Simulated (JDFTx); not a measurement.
# CSO under changes of volume

One of the cells (25.353 Å³/atom); the others are scaled copies at fixed shape and fractional positions:

```
S O C
1.0
     3.29399    1.90179    2.02352
    -3.29399    1.90179    2.02352
     0.00000   -3.80357    2.02352
S O C
1 1 1
Direct
  0.54100 0.54100 0.54100
  0.99149 0.99149 0.99149
  0.79770 0.79770 0.79770
```

The cell comes from a database or a generator and needn't be the stable form of this composition.

```yaml
Program: JDFTx 1.7.0 (patched build)
Functional: PBEsol
Potentials_or_basis: PseudoDojo-SR-PBEsol-0.4.1-standard with smoothed tails
Cutoff: 1143 eV
Density_cutoff: 9143 eV
k_mesh: 7 × 7 × 7
Occupations: fermi-dirac, width 0.05 eV
Spin: no spin polarisation
```

| volume (Å³/atom) | energy over the lowest point (meV/atom) | pressure (GPa) | gap on the mesh (eV) | largest force (eV/Å) |
| --- | --- | --- | --- | --- |
| 23.831 | 12.96 | 3.6 | 5.04 | 1.941 |
| 24.338 | 4.10 | 2.0 | 5.00 | 1.293 |
| 24.845 | 0.00 | 0.6 | 4.95 | 0.831 |
| 25.353 | 0.21 | -0.7 | 4.90 | 1.052 |
| 25.860 | 4.34 | -1.9 | 4.85 | 1.658 |
| 26.367 | ? | ? | ? | ? |
| 26.874 | 22.90 | -3.9 | 4.76 | 2.984 |

What does the run at 26.367 Å³/atom give?

Energy over the lowest point 12.01 meV/atom; pressure -3.0 GPa; gap on the mesh 4.81 eV; largest force 2.344 eV/Å.

Worked out: A Birch-Murnaghan fit of order 3 (a polynomial in V^(-2/3)) to the other rows has its minimum at 25.07 Å³/atom with B0 = V·E''(V) = 64 GPa and B' = 3.8 at fixed shape and positions, which overstates the stiffness. It gives 12.01 meV/atom at 26.367 Å³/atom, against the run's 12.01, and -dE/dV = -2.9 GPa, against -3.0. A straight line through the other rows of the gap, of slope -2.37 eV per unit of ln V, gives 4.81 eV, against the run's 4.81.

Energies are extrapolated to zero smearing.

Caveats: an odd mesh through Γ misses points on the zone boundary, where band edges often lie; forces of over 1 eV/Å show positions far from the minimum, so gaps and moduli don't describe the material at rest (some runs).

Run times: 7 timed runs behind this (PBEsol equation of state; inputs of 3 atoms) needed 3.4 to 4 min of wall time each (median 3.5 min), on one thread of Arm Neoverse V2. Launch command: `jdftx -c 1 -i CSO.in -o CSO.out`. The hosts were shared with other jobs.
